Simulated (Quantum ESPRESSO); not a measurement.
# Nb (Im-3m) in Quantum ESPRESSO: notebook

One crystal, Nb, is run at these levels: SCAN, revPBE, PW91, TPSS; tasks: band structure.

All numbers are computed with Quantum ESPRESSO 7.5; they aren't measurements. Logs are shortened: lines on timing, memory, paths and dates and some standing lists are left out, and cuts for length are marked.

**1. The crystal as given**

The structure is cubic, space group Im-3m (No. 229). Conventional cell: a = 3.328 Å, b = 3.328 Å, c = 3.328 Å, α = 90.00°, β = 90.00°, γ = 90.00°. Nb (site symmetry m-3m) is surrounded by 8 Nb at 2.88 Å.

**2. Band structure, SCAN**

Input file pw.in:

```
&CONTROL
  calculation = 'scf'
  prefix = 'pwscf'
  outdir = './tmp'
  pseudo_dir = './pseudo'
  tprnfor = .true.
  tstress = .true.
  disk_io = 'low'
/
&SYSTEM
  ibrav = 0
  nat = 1
  ntyp = 1
  ecutwfc = 70
  nbnd = 12
  input_dft = 'scan'
  occupations = 'smearing'
  smearing = 'fd'
  degauss = 0.00367493
  nosym = .true.
/
&ELECTRONS
  conv_thr = 1d-08
  electron_maxstep = 120
  mixing_beta = 0.5
/
ATOMIC_SPECIES
Nb    92.9064 Nb_ONCV_PBE-1.2.upf
CELL_PARAMETERS bohr
  -3.1444097851    3.1444097851    3.1444097851
   3.1444097851   -3.1444097851    3.1444097851
   3.1444097851    3.1444097851   -3.1444097851
ATOMIC_POSITIONS bohr
Nb     0.0000000000    0.0000000000    0.0000000000
K_POINTS automatic
8 8 8 0 0 0
```

Input file bands.in:

```
&CONTROL
  calculation = 'bands'
  prefix = 'pwscf'
  outdir = './tmp'
  pseudo_dir = './pseudo'
  disk_io = 'low'
  verbosity = 'high'
/
&SYSTEM
  ibrav = 0
  nat = 1
  ntyp = 1
  ecutwfc = 70
  nbnd = 12
  input_dft = 'scan'
  occupations = 'smearing'
  smearing = 'fd'
  degauss = 0.00367493
  nosym = .true.
/
&ELECTRONS
  conv_thr = 1d-08
  electron_maxstep = 120
  mixing_beta = 0.5
  diago_full_acc = .true.
  startingwfc = 'random'
/
ATOMIC_SPECIES
Nb    92.9064 Nb_ONCV_PBE-1.2.upf
CELL_PARAMETERS bohr
  -3.1444097851    3.1444097851    3.1444097851
   3.1444097851   -3.1444097851    3.1444097851
   3.1444097851    3.1444097851   -3.1444097851
ATOMIC_POSITIONS bohr
Nb     0.0000000000    0.0000000000    0.0000000000
K_POINTS crystal
60
 0.0000000000  0.0000000000  0.0000000000 1
 0.0416666667 -0.0416666667  0.0416666667 1
 0.0833333333 -0.0833333333  0.0833333333 1
 0.1250000000 -0.1250000000  0.1250000000 1
 0.1666666667 -0.1666666667  0.1666666667 1
 0.2083333333 -0.2083333333  0.2083333333 1
 0.2500000000 -0.2500000000  0.2500000000 1
 0.2916666667 -0.2916666667  0.2916666667 1
 0.3333333333 -0.3333333333  0.3333333333 1
 0.3750000000 -0.3750000000  0.3750000000 1
 0.4166666667 -0.4166666667  0.4166666667 1
 0.4583333333 -0.4583333333  0.4583333333 1
 0.5000000000 -0.5000000000  0.5000000000 1
 0.4375000000 -0.4375000000  0.5000000000 1
 0.3750000000 -0.3750000000  0.5000000000 1
 0.3125000000 -0.3125000000  0.5000000000 1
 0.2500000000 -0.2500000000  0.5000000000 1
 0.1875000000 -0.1875000000  0.5000000000 1
 0.1250000000 -0.1250000000  0.5000000000 1
 0.0625000000 -0.0625000000  0.5000000000 1
 0.0000000000  0.0000000000  0.5000000000 1
 0.0000000000  0.0000000000  0.4444444444 1
 0.0000000000  0.0000000000  0.3888888889 1
 0.0000000000  0.0000000000  0.3333333333 1
 0.0000000000  0.0000000000  0.2777777778 1
 0.0000000000  0.0000000000  0.2222222222 1
 0.0000000000  0.0000000000  0.1666666667 1
 0.0000000000  0.0000000000  0.1111111111 1
 0.0000000000  0.0000000000  0.0555555556 1
 0.0000000000  0.0000000000  0.0000000000 1
 0.0227272727  0.0227272727  0.0227272727 1
 0.0454545455  0.0454545455  0.0454545455 1
 0.0681818182  0.0681818182  0.0681818182 1
 0.0909090909  0.0909090909  0.0909090909 1
 0.1136363636  0.1136363636  0.1136363636 1
 0.1363636364  0.1363636364  0.1363636364 1
 0.1590909091  0.1590909091  0.1590909091 1
 0.1818181818  0.1818181818  0.1818181818 1
 0.2045454545  0.2045454545  0.2045454545 1
 0.2272727273  0.2272727273  0.2272727273 1
 0.2500000000  0.2500000000  0.2500000000 1
 0.2708333333  0.1875000000  0.2708333333 1
 0.2916666667  0.1250000000  0.2916666667 1
 0.3125000000  0.0625000000  0.3125000000 1
 0.3333333333  0.0000000000  0.3333333333 1
 0.3541666667 -0.0625000000  0.3541666667 1
 0.3750000000 -0.1250000000  0.3750000000 1
 0.3958333333 -0.1875000000  0.3958333333 1
 0.4166666667 -0.2500000000  0.4166666667 1
 0.4375000000 -0.3125000000  0.4375000000 1
 0.4583333333 -0.3750000000  0.4583333333 1
 0.4791666667 -0.4375000000  0.4791666667 1
 0.5000000000 -0.5000000000  0.5000000000 1
 0.2500000000  0.2500000000  0.2500000000 1
 0.2083333333  0.2083333333  0.2916666667 1
 0.1666666667  0.1666666667  0.3333333333 1
 0.1250000000  0.1250000000  0.3750000000 1
 0.0833333333  0.0833333333  0.4166666667 1
 0.0416666667  0.0416666667  0.4583333333 1
 0.0000000000  0.0000000000  0.5000000000 1
```

Potentials or basis: SG15 PBE 1.2.

Launch:

```sh
OMP_NUM_THREADS=1 pw.x -in pw.in > pw.out
OMP_NUM_THREADS=1 pw.x -in bands.in > bands.out
```

pw.out:

```text
This program is part of the open-source Quantum ESPRESSO suite
     for quantum simulation of materials; please cite
         "P. Giannozzi et al., J. Phys.:Condens. Matter 21 395502 (2009);
         "P. Giannozzi et al., J. Phys.:Condens. Matter 29 465901 (2017);
         "P. Giannozzi et al., J. Chem. Phys. 152 154105 (2020);
     in publications or presentations arising from this work. More details at

     IMPORTANT: XC functional enforced from input :
     Exchange-correlation= SCAN
                           (   0   0   0   0   0 263 267)
     Any further DFT definition will be discarded
     Please, verify this is what you really want

     G-vector sticks info
     --------------------
     sticks:   dense  smooth     PW     G-vecs:    dense   smooth      PW
     Sum         623     623    229                 9909     9909    2171

     Using Slab Decomposition

     bravais-lattice index     =            0
     lattice parameter (alat)  =       5.4463  a.u.
     unit-cell volume          =     124.3591 (a.u.)^3
     number of atoms/cell      =            1
     number of atomic types    =            1
     number of electrons       =        13.00
     number of Kohn-Sham states=           12
     kinetic-energy cutoff     =      70.0000  Ry
     charge density cutoff     =     280.0000  Ry
     scf convergence threshold =      1.0E-08
     mixing beta               =       0.5000
     number of iterations used =            8  plain     mixing
     Exchange-correlation= SCAN
                           (   0   0   0   0   0 263 267)

     celldm(1)=   5.446278  celldm(2)=   0.000000  celldm(3)=   0.000000
     celldm(4)=   0.000000  celldm(5)=   0.000000  celldm(6)=   0.000000

     crystal axes: (cart. coord. in units of alat)
               a(1) = (  -0.577350   0.577350   0.577350 )
               a(2) = (   0.577350  -0.577350   0.577350 )
               a(3) = (   0.577350   0.577350  -0.577350 )

     reciprocal axes: (cart. coord. in units 2 pi/alat)
               b(1) = ( -0.000000  0.866025  0.866025 )
               b(2) = (  0.866025 -0.000000  0.866025 )
               b(3) = (  0.866025  0.866025  0.000000 )

     PseudoPot. # 1 for Nb read from file:
     Nb_ONCV_PBE-1.2.upf
     Pseudo is Norm-conserving, Zval = 13.0
     Generated using ONCVPSP code by D. R. Hamann
     Using radial grid of  602 points,  6 beta functions with:
                l(1) =   0
                l(2) =   0
                l(3) =   1
                l(4) =   1
                l(5) =   2
                l(6) =   2

     atomic species   valence    mass     pseudopotential
     Nb               13.00    92.90640     Nb( 1.00)

     No symmetry found

   Cartesian axes

     site n.     atom                  positions (alat units)
         1        Nb     tau(   1) = (   0.0000000   0.0000000   0.0000000  )

     number of k points=   260  Fermi-Dirac smearing, width (Ry)=  0.0037

     Number of k-points >= 100: set verbosity='high' to print them.

     Dense  grid:     9909 G-vectors     FFT dimensions: (  30,  30,  30)

     WARNING: libxc functional with ID  263 depends
      on external parameters: check the user_guide of
      QE if you need to modify them or to check their
      default values.

     Initial potential from superposition of free atoms

     starting charge      12.8845, renormalised to      13.0000
     Starting wfcs are random

     Self-consistent Calculation

     iteration #  1     ecut=    70.00 Ry     beta= 0.50
     Davidson diagonalization with overlap
     ethr =  1.00E-02,  avg # of iterations =  8.4

     total energy              =    -114.12968731 Ry
     estimated scf accuracy    <       6.58953003 Ry

     iteration #  2     ecut=    70.00 Ry     beta= 0.50
     Davidson diagonalization with overlap
     ethr =  1.00E-02,  avg # of iterations =  1.0

     total energy              =    -114.16803956 Ry
     estimated scf accuracy    <       1.59510872 Ry

     iteration #  3     ecut=    70.00 Ry     beta= 0.50
     Davidson diagonalization with overlap
     ethr =  1.00E-02,  avg # of iterations =  1.0

     total energy              =    -114.17184780 Ry
     estimated scf accuracy    <       0.00764276 Ry

     iteration #  4     ecut=    70.00 Ry     beta= 0.50
     Davidson diagonalization with overlap
     ethr =  5.88E-05,  avg # of iterations =  2.2

     total energy              =    -114.17194710 Ry
     estimated scf accuracy    <       0.00032341 Ry

     iteration #  5     ecut=    70.00 Ry     beta= 0.50
     Davidson diagonalization with overlap
     ethr =  2.49E-06,  avg # of iterations =  3.7

     total energy              =    -114.17197201 Ry
     estimated scf accuracy    <       0.00000437 Ry

     iteration #  6     ecut=    70.00 Ry     beta= 0.50
     Davidson diagonalization with overlap
     ethr =  3.36E-08,  avg # of iterations =  2.0

     total energy              =    -114.17197303 Ry
     estimated scf accuracy    <       0.00000041 Ry

     iteration #  7     ecut=    70.00 Ry     beta= 0.50
     Davidson diagonalization with overlap
     ethr =  3.17E-09,  avg # of iterations =  2.0

     total energy              =    -114.17197312 Ry
     estimated scf accuracy    <       0.00000007 Ry

     iteration #  8     ecut=    70.00 Ry     beta= 0.50
     Davidson diagonalization with overlap
     ethr =  5.25E-10,  avg # of iterations =  2.0

     End of self-consistent calculation

     Number of k-points >= 100: set verbosity='high' to print the bands.

     the Fermi energy is    17.2827 ev

!    total energy              =    -114.17197313 Ry
     estimated scf accuracy    <          6.3E-09 Ry
     smearing contrib. (-TS)   =      -0.00076189 Ry
     internal energy E=F+TS    =    -114.17121124 Ry

     The total energy is F=E-TS. E is the sum of the following terms:
     one-electron contribution =     -17.75660559 Ry
     hartree contribution      =      15.14551978 Ry
     xc contribution           =     -13.76268569 Ry
     ewald contribution        =     -97.79743974 Ry

     convergence has been achieved in   8 iterations

     Forces acting on atoms (cartesian axes, Ry/au):

     atom    1 type  1   force =     0.00000000    0.00000000    0.00000000

     Total force =     0.000000     Total SCF correction =     0.000001

     Computing stress (Cartesian axis) and pressure

          total   stress  (Ry/bohr**3)                   (kbar)     P=      -65.35
  -0.00044425  -0.00000000  -0.00000000          -65.35       -0.00       -0.00
  -0.00000000  -0.00044425   0.00000000           -0.00      -65.35        0.00
  -0.00000000   0.00000000  -0.00044425           -0.00        0.00      -65.35

=------------------------------------------------------------------------------=
   JOB DONE.
=------------------------------------------------------------------------------=
```

It took 3.4 min on 1 thread of Intel Xeon Platinum 8259CL at 2.50GHz (Skylake/Cascade Lake), shared host; peak memory 0.09 GiB.

What came out:

| Quantity | Value |
| --- | --- |
| Free energy | -1553.3888 eV |
| Pressure | -6.5 GPa |
| Band gap on the k mesh | none (metal or under the smearing width) |

Levels at the corners of the path, in eV from the Fermi level:
```csv
point,band 2,band 3,band 4,band 5,band 6,band 7,band 8,band 9,band 10,band 11
Γ,-30.82,-30.82,-30.82,-6.20,0.54,0.54,0.54,3.65,3.65,15.05
H,-31.74,-31.74,-31.74,-3.58,-3.58,5.93,5.93,5.93,9.24,9.24
N,-32.16,-31.24,-30.83,-3.72,-1.55,2.22,3.62,4.37,6.73,12.25
Γ,-30.82,-30.82,-30.82,-6.20,0.54,0.54,0.54,3.65,3.65,15.05
P,-31.50,-31.50,-31.50,-1.06,-1.06,-1.06,4.50,4.50,9.66,12.37
H,-31.74,-31.74,-31.74,-3.58,-3.58,5.93,5.93,5.93,9.24,9.24
P,-31.50,-31.50,-31.50,-1.06,-1.06,-1.06,4.50,4.50,9.66,12.37
N,-32.16,-31.24,-30.83,-3.72,-1.55,2.22,3.62,4.37,6.73,12.25
```

Caveat: the k mesh is coarse; the potentials were made for another functional, which shifts forces and pressure.

**3. Band structure, revPBE**

Edit pw.in of step 2 so:

```diff
@@ -15,3 +15,3 @@
   nbnd = 12
-  input_dft = 'scan'
+  input_dft = 'revpbe'
   occupations = 'smearing'
@@ -19,6 +19,5 @@
   degauss = 0.00367493
-  nosym = .true.
 /
 &ELECTRONS
-  conv_thr = 1d-08
+  conv_thr = 2d-10
   electron_maxstep = 120
@@ -35,2 +34,2 @@
 K_POINTS automatic
-8 8 8 0 0 0
+11 11 11 0 0 0
```

Edit bands.in of step 2 so:

```diff
@@ -14,3 +14,3 @@
   nbnd = 12
-  input_dft = 'scan'
+  input_dft = 'revpbe'
   occupations = 'smearing'
@@ -18,3 +18,2 @@
   degauss = 0.00367493
-  nosym = .true.
 /
```

Potentials or basis: SG15 PBE 1.2.

Launch:

```sh
OMP_NUM_THREADS=1 pw.x -in pw.in > pw.out
OMP_NUM_THREADS=1 pw.x -in bands.in > bands.out
```

It took 25 s on 1 thread of Intel Xeon Platinum 8259CL at 2.50GHz (Skylake/Cascade Lake), shared host; peak memory 0.09 GiB.

Results (log left out):

```yaml
Free_energy: -1553.2567 eV
Pressure: -0.3 GPa
Band_gap_on_the_k_mesh: none (metal or under the smearing width)
```

Levels at the corners of the path, in eV from the Fermi level:
```csv
point,band 4,band 5,band 6,band 7,band 8,band 9
Γ,-29.76,-5.83,0.40,0.40,0.40,3.23
H,-30.62,-3.56,-3.56,5.46,5.46,5.46
N,-29.77,-3.59,-1.56,2.20,3.25,3.91
Γ,-29.76,-5.83,0.40,0.40,0.40,3.23
P,-30.39,-1.05,-1.05,-1.05,4.04,4.04
H,-30.62,-3.56,-3.56,5.46,5.46,5.46
P,-30.39,-1.05,-1.05,-1.05,4.04,4.04
N,-29.77,-3.59,-1.56,2.20,3.25,3.91
```

Caveat: the potentials were made for another functional, which shifts forces and pressure.

(Continued in part 2 of 2.)
